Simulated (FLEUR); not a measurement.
# CuPd (Skaergaardite) (P1) in FLEUR: convergence with lnonsphr

Aim: find how far lnonsphr must go before the results for CuPd (Skaergaardite) settle, at LDA. This setting moves, with any that are tied to it; all else stays.

Program: FLEUR MaX-R8.1 (later development tree). These are calculated values, not measurements. Logs are shortened: lines on timing, memory, paths and dates and some standing lists are left out, and cuts for length are marked.

### 1 The cell of the first run

The typed cell holds 2 atoms: a = 2.988 Å, b = 2.988 Å, c = 2.988 Å, α = 90.00°, β = 90.00°, γ = 90.00°.

The cell isn't the ideal one: atoms moved at random.

### 2 With lnonsphr 2

inp.xml reads:

```xml
<?xml version="1.0" encoding="UTF-8" standalone="no"?>
<fleurInput fleurInputVersion="0.39">
   <comment>
      CuPd                                                                                                
   </comment>
   <calculationSetup>
      <cutoffs Kmax="4.85" Gmax="15.0" GmaxXC="15.0" numbands="0"/>
      <scfLoop itmax="60" minDistance="0.00001" maxIterBroyd="15" imix="Anderson" alpha="0.05" precondParam="0.0" spinf="2.0" sdNocoIR="T"/>
      <coreElectrons ctail="T" frcor="F" kcrel="0" coretail_lmax="0"/>
      <xcFunctional name="vwn" relativisticCorrections="F"/>
      <magnetism jspins="1"/>
      <soc l_soc="F" theta="0.0" phi="0.0" spav="F"/>
      <expertModes spex="0" secvar="F"/>
      <geometryOptimization l_f="T" forcealpha="1.0" forcemix="BFGS" epsdisp="0.0005" epsforce="0.0002"/>
      <ldaU l_linMix="F" mixParam="0.05" spinf="1.0"/>
   </calculationSetup>
   <cell>
      <bzIntegration valenceElectrons="37.0" mode="hist" fermiSmearingEnergy="0.00183747">
         <kPointListSelection listName="default-1"/>
         <!-- k-points included here -->
         <xi:include xmlns:xi="http://www.w3.org/2001/XInclude" href="kpts.xml"> </xi:include>
      </bzIntegration>
      <!-- symmetry operations included here -->
      <xi:include xmlns:xi="http://www.w3.org/2001/XInclude" href="sym.xml"> </xi:include>
      <bulkLattice scale="1.0">
         <bravaisMatrix>
            <row-1>    5.6465016603047999     0.0000000000000000     0.0000000000000000</row-1>
            <row-2>    0.0000000000000000     5.6465016603047999     0.0000000000000000</row-2>
            <row-3>    0.0000000000000000     0.0000000000000000     5.6465016603047999</row-3>
         </bravaisMatrix>
      </bulkLattice>
   </cell>
   <atomSpecies>
      <species name="Palladium (Pd)" element="Pd" atomicNumber="46">
         <mtSphere radius="2.38" gridPoints="793" logIncrement="0.016"/>
         <atomicCutoffs lmax="10" lnonsphr="2"/>
         <electronConfig flipSpins="F">
            <coreConfig>(1s1/2) (2s1/2) (2p1/2) (2p3/2) (3s1/2) (3p1/2) (3p3/2) (3d3/2) (3d5/2)</coreConfig>
            <valenceConfig>(4s1/2) (4p1/2) (4p3/2) (5s1/2) (4d3/2) (4d5/2)</valenceConfig>
            <stateOccupation state="(5s1/2)" spinUp="0.500000" spinDown="0.500000"/>
            <stateOccupation state="(4d3/2)" spinUp="1.800000" spinDown="1.800000"/>
            <stateOccupation state="(4d5/2)" spinUp="2.700000" spinDown="2.700000"/>
         </electronConfig>
         <energyParameters s="5" p="5" d="4" f="4"/>
         <lo type="SCLO" l="0" n="4" eDeriv="0"/>
         <lo type="SCLO" l="1" n="4" eDeriv="0"/>
         <lo type="SCLO" l="1" n="4" eDeriv="1"/>
         <lo type="SCLO" l="2" n="4" eDeriv="2"/>
         <lo type="SCLO" l="3" n="4" eDeriv="2"/>
      </species>
      <species name="Copper (Cu)" element="Cu" atomicNumber="29">
         <mtSphere radius="2.02" gridPoints="675" logIncrement="0.018"/>
         <atomicCutoffs lmax="8" lnonsphr="2"/>
         <electronConfig flipSpins="F">
            <coreConfig>(1s1/2) (2s1/2) (2p1/2) (2p3/2)</coreConfig>
            <valenceConfig>(3s1/2) (3p1/2) (3p3/2) (4s1/2) (3d3/2) (3d5/2)</valenceConfig>
            <stateOccupation state="(4s1/2)" spinUp="0.500000" spinDown="0.500000"/>
         </electronConfig>
         <energyParameters s="4" p="4" d="3" f="4"/>
         <lo type="SCLO" l="0" n="3" eDeriv="0"/>
         <lo type="SCLO" l="1" n="3" eDeriv="0"/>
         <lo type="SCLO" l="1" n="3" eDeriv="1"/>
         <lo type="SCLO" l="2" n="3" eDeriv="2"/>
         <lo type="SCLO" l="3" n="4" eDeriv="2"/>
      </species>
   </atomSpecies>
   <atomGroups>
      <atomGroup species="Palladium (Pd)">
         <relPos label="                   1">.4995150000 .4893330000 -.4930490000</relPos>
         <force calculate="T" relaxXYZ="TTT"/>
      </atomGroup>
      <atomGroup species="Copper (Cu)">
         <relPos label="                   2">-.0139690000 -.0123530000 -.0054150000</relPos>
         <force calculate="T" relaxXYZ="TTT"/>
      </atomGroup>
   </atomGroups>
   <output dos="F" band="F" slice="F">
      <checks vchk="F" cdinf="F"/>
      <bandDOS minEnergy="-.5*Htr" maxEnergy="0.5*Htr" sigma="0.015" storeEVData="T"/>
      <vacuumDOS vacdos="F" integ="F" star="F" nstars="0" locx1="0.0" locy1="0.0" locx2="0.0" locy2="0.0" nstm="0" tworkf="0.0"/>
      <unfoldingBand unfoldBand="F" supercellX="1" supercellY="1" supercellZ="1"/>
      <plotting iplot="0" polar="F">
         <plot TwoD="T" vec1="  1.0  0.0  0.0" vec2="  0.0  1.0  0.0" vec3="  0.0  0.0  1.0" zero="  0.0  0.0  0.0" file="plot"/>
      </plotting>
      <chargeDensitySlicing numkpt="0" minEigenval="0.0" maxEigenval="0.0" nnne="0" pallst="F"/>
      <specialOutput eonly="F"/>
      <moessbauerParams electricFieldGradient="T" isomerShift="T" coreHyperfine="T" valenceHyperfine="T"/>
      <magneticCircularDichroism mcd="F" energyLo="-10.0" energyUp="0.0"/>
   </output>
  <!-- We include the file relax.xml here to enable relaxations (see documentation) -->
  <xi:include xmlns:xi="http://www.w3.org/2001/XInclude" href="relax.xml"> <xi:fallback/> </xi:include>
</fleurInput>
```

crystal.txt reads:

```
CuPd
&input cartesian=F /
2.9880000000  0.0000000000  0.0000000000
0.0000000000  2.9880000000  0.0000000000
0.0000000000  0.0000000000  2.9880000000
1.8897261246
1.0 1.0 1.0

2
46 0.4995150000  0.4893330000  0.5069510000
29 -0.0139690000  -0.0123530000  -0.0054150000

&kpt div1=4 div2=4 div3=4 gamma=T /
```

Potentials or basis: all-electron, FLAPW.

Command:

```bash
$ inpgen -f crystal.txt -profile fastHighL
$ # inp.xml edited to the form shown
$ fleur_MPI
```

Wall time 3.2 s (1 thread of Arm Neoverse V2, shared host); peak memory 0.06 GiB.

The program refused the input.

### 3 With lnonsphr 3

inp.xml, as its differences from that of step 2:

```diff
@@ -35,3 +35,3 @@
          <mtSphere radius="2.38" gridPoints="793" logIncrement="0.016"/>
-         <atomicCutoffs lmax="10" lnonsphr="2"/>
+         <atomicCutoffs lmax="10" lnonsphr="3"/>
          <electronConfig flipSpins="F">
@@ -52,3 +52,3 @@
          <mtSphere radius="2.02" gridPoints="675" logIncrement="0.018"/>
-         <atomicCutoffs lmax="8" lnonsphr="2"/>
+         <atomicCutoffs lmax="8" lnonsphr="3"/>
          <electronConfig flipSpins="F">
```

crystal.txt is that of step 2.

Potentials or basis: all-electron, FLAPW.

Command:

```bash
$ inpgen -f crystal.txt -profile fastHighL
$ # inp.xml edited to the form shown
$ fleur_MPI
```

Wall time 2.9 min (1 thread of Arm Neoverse V2, shared host); peak memory 0.18 GiB.

Results:

* Free energy: -182176.2586 eV
* Largest force: 0.355 eV/Å
* Band gap on the k mesh: none (metal or under the smearing width)
* Valence electrons inside the program's atomic spheres: Pd 16.56; Cu 17.42 (radii Pd 2.38, Cu 2.02 bohr)

### 4 With lnonsphr 4

inp.xml, as its differences from that of step 3:

```diff
@@ -35,3 +35,3 @@
          <mtSphere radius="2.38" gridPoints="793" logIncrement="0.016"/>
-         <atomicCutoffs lmax="10" lnonsphr="3"/>
+         <atomicCutoffs lmax="10" lnonsphr="4"/>
          <electronConfig flipSpins="F">
@@ -52,3 +52,3 @@
          <mtSphere radius="2.02" gridPoints="675" logIncrement="0.018"/>
-         <atomicCutoffs lmax="8" lnonsphr="3"/>
+         <atomicCutoffs lmax="8" lnonsphr="4"/>
          <electronConfig flipSpins="F">
```

crystal.txt is that of step 3.

Command:

```bash
$ inpgen -f crystal.txt -profile fastHighL
$ # inp.xml edited to the form shown
$ fleur_MPI
```

Wall time 2.9 min (1 thread of Arm Neoverse V2, shared host); peak memory 0.18 GiB.

Results:

| Item | Value |
| --- | --- |
| Free energy | -182176.2659 eV |
| Largest force | 0.349 eV/Å |
| Band gap on the k mesh | none (metal or under the smearing width) |
| Valence electrons inside the program's atomic spheres | Pd 16.56; Cu 17.42 (radii Pd 2.38, Cu 2.02 bohr) |

### 5 With lnonsphr 5

inp.xml, as its differences from that of step 4:

```diff
@@ -35,3 +35,3 @@
          <mtSphere radius="2.38" gridPoints="793" logIncrement="0.016"/>
-         <atomicCutoffs lmax="10" lnonsphr="4"/>
+         <atomicCutoffs lmax="10" lnonsphr="5"/>
          <electronConfig flipSpins="F">
@@ -52,3 +52,3 @@
          <mtSphere radius="2.02" gridPoints="675" logIncrement="0.018"/>
-         <atomicCutoffs lmax="8" lnonsphr="4"/>
+         <atomicCutoffs lmax="8" lnonsphr="5"/>
          <electronConfig flipSpins="F">
```

crystal.txt is that of step 4.

Command:

```bash
$ inpgen -f crystal.txt -profile fastHighL
$ # inp.xml edited to the form shown
$ fleur_MPI
```

It took 3 min on 1 thread of Arm Neoverse V2, shared host; peak memory 0.18 GiB.

What came out:

- Free energy: -182176.2700 eV
- Largest force: 0.345 eV/Å
- Band gap on the k mesh: none (metal or under the smearing width)
- Valence electrons inside the program's atomic spheres: Pd 16.56; Cu 17.42 (radii Pd 2.38, Cu 2.02 bohr)

### 6 With lnonsphr 6

inp.xml, as its differences from that of step 5:

```diff
@@ -35,3 +35,3 @@
          <mtSphere radius="2.38" gridPoints="793" logIncrement="0.016"/>
-         <atomicCutoffs lmax="10" lnonsphr="5"/>
+         <atomicCutoffs lmax="10" lnonsphr="6"/>
          <electronConfig flipSpins="F">
@@ -52,3 +52,3 @@
          <mtSphere radius="2.02" gridPoints="675" logIncrement="0.018"/>
-         <atomicCutoffs lmax="8" lnonsphr="5"/>
+         <atomicCutoffs lmax="8" lnonsphr="6"/>
          <electronConfig flipSpins="F">
```

crystal.txt is that of step 5.

Potentials or basis: all-electron, FLAPW.

Command:

```bash
$ inpgen -f crystal.txt -profile fastHighL
$ # inp.xml edited to the form shown
$ fleur_MPI
```

Run time: 3 min. Hardware: 1 thread of Arm Neoverse V2, shared host; peak memory 0.18 GiB.

What came out:

```yaml
Free_energy: -182176.2730 eV
Largest_force: 0.343 eV/Å
Band_gap_on_the_k_mesh: none (metal or under the smearing width)
Valence_electrons_inside_the_program's_atomic_spheres: Pd 16.56; Cu 17.42 (radii Pd 2.38, Cu 2.02 bohr)
```

### 7 With lnonsphr 8

inp.xml, as its differences from that of step 6:

```diff
@@ -35,3 +35,3 @@
          <mtSphere radius="2.38" gridPoints="793" logIncrement="0.016"/>
-         <atomicCutoffs lmax="10" lnonsphr="6"/>
+         <atomicCutoffs lmax="10" lnonsphr="8"/>
          <electronConfig flipSpins="F">
@@ -52,3 +52,3 @@
          <mtSphere radius="2.02" gridPoints="675" logIncrement="0.018"/>
-         <atomicCutoffs lmax="8" lnonsphr="6"/>
+         <atomicCutoffs lmax="8" lnonsphr="8"/>
          <electronConfig flipSpins="F">
```

crystal.txt is that of step 6.

Potentials or basis: all-electron, FLAPW.

Command:

```bash
$ inpgen -f crystal.txt -profile fastHighL
$ # inp.xml edited to the form shown
$ fleur_MPI
```

Log:

```text
Welcome to FLEUR        (www.flapw.de)
      MaX-Release 8.1          (www.max-centre.eu)

 ========== k-point set info ==========
 Selected k-point list: default-1
 k-point list type: mesh
 4 x 4 x 4
 Number of k points: 36

 ------------Calculation Setup---------------------------
 Number of MPI-tasks      :            1
 Number of PE/node        :            1
 Number of OMP-threads    :            1
 Most efficient MPI parallelization for:
           1           2           3           4           6           9          12          18          36
 Additional eigenvalue parallelization possible
 Number of basis functions:          430
 Approximate size of matrices (H+S) per k-point:         0.006 GB
 --------------------------------------------------------
 Iteration:     1   Distance:      35.37516756 me/bohr^3
 Iteration:     2   Distance:      22.12410637 me/bohr^3
 Iteration:     3   Distance:       8.88505146 me/bohr^3
 Iteration:     4   Distance:       6.01037978 me/bohr^3
 Iteration:     5   Distance:       5.96248537 me/bohr^3
 Iteration:     6   Distance:       5.09969195 me/bohr^3
 Iteration:     7   Distance:       1.09789186 me/bohr^3
 Iteration:     8   Distance:       3.04145013 me/bohr^3
 Iteration:     9   Distance:       2.83891551 me/bohr^3
 Iteration:    10   Distance:       0.53636102 me/bohr^3
 Iteration:    11   Distance:       0.34452371 me/bohr^3
 Iteration:    12   Distance:       0.06026081 me/bohr^3
 Iteration:    13   Distance:       0.03484042 me/bohr^3
 Iteration:    14   Distance:       0.01266024 me/bohr^3
 Iteration:    15   Distance:       0.00078291 me/bohr^3
 Iteration:    16   Distance:       0.00069807 me/bohr^3
 Iteration:    17   Distance:       0.00055402 me/bohr^3
 Iteration:    18   Distance:       0.00012160 me/bohr^3
 Iteration:    19   Distance:       0.00003444 me/bohr^3
 Iteration:    20   Distance:       0.00000875 me/bohr^3
 Reset of history

 ********************************************************************
 Run finished successfully
 Stop message:
   Structural relaxation: new displacements generated
 ********************************************************************
```

It took 3.1 min on 1 thread of Arm Neoverse V2, shared host; peak memory 0.17 GiB.

What came out:

```
Free energy                                           : -182176.2747 eV
Largest force                                         : 0.342 eV/Å
Band gap on the k mesh                                : none (metal or under the smearing width)
Valence electrons inside the program's atomic spheres : Pd 16.56; Cu 17.42 (radii Pd 2.38, Cu 2.02 bohr)
```

### 8 Result

```tsv
lnonsphr	energy less the tightest run, at zero smearing (meV/atom)	largest force (eV/Å)	SCF cycles	CPU time (s)	peak memory (GiB)
2	refused	-	-	-	-
3	8.03	0.355	21	170	0.18
4	4.37	0.349	21	180	0.18
5	2.34	0.345	21	180	0.18
6	0.84	0.343	21	180	0.18
8	0.00	0.342	21	190	0.17
```

Against the tightest run, the energy stays within 1 meV/atom from 6 on; the largest force stays within 0.005 eV/Å from 5 on. The tightest run that finished is the yardstick and may itself not be fully converged.

Caveats: all runs use coarse meshes.
